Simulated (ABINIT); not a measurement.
Crystal: BaO.

```
CELL_PARAMETERS angstrom
0.00000 2.75000 2.75000
2.75000 0.00000 2.75000
2.75000 2.75000 0.00000
ATOMIC_POSITIONS crystal
Ba 0.00000 0.00000 0.00000
O 0.50000 0.50000 0.50000
```

Base run:

- Program: ABINIT 10.8.3 (patched build)
- Functional: TB-mBJ
- Potentials or basis: JTH PAW LDA v2.0
- Cutoff: 762 eV
- k mesh: 8 × 8 × 8
- Occupations: fermi-dirac, width 0.05 eV
- Spin: no spin polarisation

Its results: band gap on the k mesh 3.29 eV, direct.

**Question.** The run is repeated on the same cell with these changes: functional from TB-mBJ to LDA; cutoff from 762 eV to 626 eV; fine-grid cutoff from 1360.57 eV to 1224.51 eV. What comes out?

**Answer.** Band gap on the k mesh 1.78 eV, direct.

Caveats: this set's barium file shifts pressures by 1.5 GPa and gaps by 0.1 eV against other sets; spin-orbit coupling is left out, which moves the levels of the heavy elements; the constant c of TB-mBJ comes from the pseudo density here, which moves gaps by up to 0.3 eV between sets of potentials (some runs).

Wall times with 2 atoms in the input: LDA band structure, 46 s; TB-mBJ band structure, 7.2 min. They ran on one thread of Arm Neoverse V1. Launch command: `abinit run.abi > log 2>&1`. This isn't a like-for-like benchmark. The hosts were shared with other jobs.
